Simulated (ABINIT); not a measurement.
Crystal: TiSe2.

```
CELL_PARAMETERS angstrom
3.53600 0.00000 0.00000
-1.76800 3.06227 0.00000
0.00000 0.00000 6.00400
ATOMIC_POSITIONS crystal
Se 0.66667 0.33333 0.74480
Se 0.33333 0.66667 0.25520
Ti 0.00000 0.00000 0.00000
```

Base run:

| Item | Value |
| --- | --- |
| Program | ABINIT 10.8.3 (patched build) |
| Functional | PBEsol |
| Potentials or basis | PseudoDojo NC SR PBEsol v0.4.1 standard |
| Cutoff | 1061 eV |
| k mesh | 7 × 7 × 4 |
| Occupations | fermi-dirac, width 0.05 eV |
| Spin | no spin polarisation |

Its results: band gap on the k mesh none (metal or under the smearing width); pressure -2.9 GPa; largest force 0.089 eV/Å.

Q: The run is repeated on the same cell with these changes: functional from PBEsol to LDA; potentials or basis from PseudoDojo NC SR PBEsol v0.4.1 standard to PseudoDojo NC SR LDA v0.4.1 standard. What comes out?

A: Band gap on the k mesh none (metal or under the smearing width); pressure -5.3 GPa; largest force 0.272 eV/Å.

Caveats: this functional lacks dispersion, which binds the layers, so the pressure and a relaxed spacing across them are unreliable (some runs).

Wall-clock times with 3 atoms in the input: LDA single point, 2.6 min on one thread of Arm Neoverse V1; PBEsol single point, 2.6 min on one thread of Arm Neoverse V2. Launch command: `abinit run.abi > log 2>&1`. Each time covers all that its run computed. The hosts were shared, so the times are rough.
